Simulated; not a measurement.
# AgAu: the effect of functional

The system is AgAu.

```xyz
2
Lattice="2.9738 0.0000 0.0000 -1.4869 2.5754 0.0000 0.0000 0.0000 4.7587" Properties=species:S:1:pos:R:3 pbc="T T T"
Au    1.4869    0.8585    0.0000
Ag    0.0000    0.0000    2.3794
```

The cell comes from a database or a generator and needn't be the stable form of this composition.

The cell isn't the ideal one: volume scaled by 1.04.

Alike in all runs:

```yaml
Program: an electronic-structure code
Task: single point
Potentials_or_basis: built-in PAW
k_mesh: 10 × 10 × 6
Occupations: fermi-dirac, width 0.05 eV
Spin: no spin polarisation
```

```csv
functional,cutoff,pressure (GPa)
LDA,420 eV (not typed: the program's choice for these potentials),?
PBEsol,420 eV (not typed: the program's choice for these potentials),-8.8
r2SCAN,500 eV (not typed: the program's choice for these potentials),-4.6
```

What does the run with functional LDA give?

Pressure -13.0 GPa.

Caveats: the PAW data sets come from PBE, with cores solved anew for the run's functional, which leaves a small shift of forces and pressure.

Runs at the PBE level aren't shown here.

Wall times with 2 atoms in the input: LDA single point, 2.7 s; PBEsol single point, 4.1 s; r2SCAN single point, 9.5 s. They ran on one thread of Intel Xeon at 2.3 GHz. This isn't a like-for-like benchmark. The hosts were shared with other jobs. The program was a development build.
